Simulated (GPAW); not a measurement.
Runs of GPAW 26.7.0 on ZnS (Wurtzite-2H). The structure is hexagonal, space group P6_3mc (No. 186). Conventional cell: a = 3.811 Å, b = 3.811 Å, c = 6.234 Å, α = 90.00°, β = 90.00°, γ = 120.00°. Zn (site symmetry 3m) is surrounded by 4 S at 2.31 to 2.40 Å. S (site symmetry 3m) has 4 Zn at 2.31 to 2.40 Å as nearest neighbours. 

| task | level | potentials or basis | cell | k mesh | band path | band points | ranks | optimizer | fmax | gap on the mesh (eV) | pressure (GPa) | largest force (eV/Å) |
| --- | --- | --- | --- | --- | --- | --- | --- | --- | --- | --- | --- | --- |
| band structure | r2SCAN | GPAW PAW data sets (gpaw-data 1.2.1), pw | as given | 7 × 7 × 4 | GMKGALHA,LM,KH | 80 | - | - | - | (b) | (a) | 0.31 |
| single point | PBEsol | PAW data sets generated in the run's folder for this functional, pw | atoms moved at random, drawn with an rms of 0.05 Å | 8 × 8 × 5 | - | - | 4 | - | - | 2.05 | -1.2 | 0.64 |
| relaxation of cell and atoms | RPBE+D3 | the program's PAW data sets (release 1.2.1) made for this functional, pw | relaxed to 5 GPa | 6 × 6 × 3 | - | - | - | FIRE | 0.02 eV/Å | 2.63 | 5.0 | - |
| relaxation of cell and atoms | PBEsol | PAW data sets generated in the run's folder for this functional, pw | relaxed to -1 GPa | 6 × 6 × 3 | - | - | - | BFGS | 0.01 eV/Å | 2.10 | -1.0 | 0.01 |

Alike in all rows: no spin polarisation; cutoff (eV) 600; smearing fermi-dirac 0.05 eV.

Fill in the values left out.

(a) -0.3; (b) 2.82.

Caveats: the real-space grid changes only in steps as the cell moves (some runs); the PAW data sets were made with another functional, which shifts forces and pressure a little (some runs).

Runs at the PBE level aren't shown here.

Wall-clock times with 4 atoms in the input: PBEsol single point, 72 s on 4 MPI ranks; PBEsol cell relaxation, 2.7 min on one thread; RPBE+D3 cell relaxation, 5.6 min on one thread; r2SCAN band structure, 8.6 min on one thread. They ran on various Arm Neoverse and Intel Xeon processors. This isn't a like-for-like benchmark. The hosts were shared with other jobs.
